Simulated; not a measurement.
The system is BAs.

```xyz
2
Lattice="0.0000 2.3885 2.3885 2.3885 0.0000 2.3885 2.3885 2.3885 0.0000" Properties=species:S:1:pos:R:3 pbc="T T T"
As    3.5750    3.5884    3.5806
B     0.0241    0.0115    0.0089
```

The cell isn't the ideal one: atoms moved at random, drawn with an rms of 0.02 Å.

* Program: an electronic-structure code
* Task: relaxation of cell and atoms
* Functional: rPW86-PBE
* Potentials or basis: all-electron LAPW, scalar-relativistic
* Basis error allowed: 0.001 eV/atom
* k mesh: 8 × 8 × 8
* Occupations: fermi-dirac, width 0.01 eV
* Spin: non-collinear spin, ferromagnetic start
* Starting moments: [[0.354, 0.354, 0.0], [0.0, 0.0, 0.0]] μB

At the start: volume 13.63 Å³/atom.

**Question.** Where does the relaxation end?

**Answer.** Over 5 steps the energy falls by 19.2 meV/atom and the volume is 14.33 Å³/atom (+5.2 %); space group F-43m (No. 216, to 0.05 Å); moment 0.00 μB per cell.

The path:
| step | energy change (eV) | largest force (eV/Å) | volume (Å³) |
| --- | --- | --- | --- |
| 1 | 0.0000 | 0.5659 | 27.25 |
| 2 | -0.0307 | 0.0184 | 28.24 |
| 3 | -0.0382 | 0.0570 | 28.71 |
| 4 | -0.0384 | 0.0008 | 28.66 |
| 5 | -0.0384 | 0.0008 | 28.66 |

Final structure:
```
CELL_PARAMETERS angstrom
0.00001 2.42893 2.42893
2.42892 0.00000 2.42893
2.42892 2.42893 0.00000
ATOMIC_POSITIONS crystal
As 0.75079 0.75062 0.75279
B 0.00080 0.00061 0.00279
```

Caveat: the starting moments weren't kept.

Time and hardware: the rPW86-PBE cell relaxation behind this (2 atoms in its input) took 8.4 min of wall time on one thread of Intel Xeon 6975P-C (Granite Rapids), with a peak memory of 1.4 GiB. The command was `dft run input.yaml --threads 1 --pin off --max-ram 2560MiB --backend cpu --events-out ev --progress --plain --runs-dir out`. The host was shared, so the time is rough. The program was a development build.
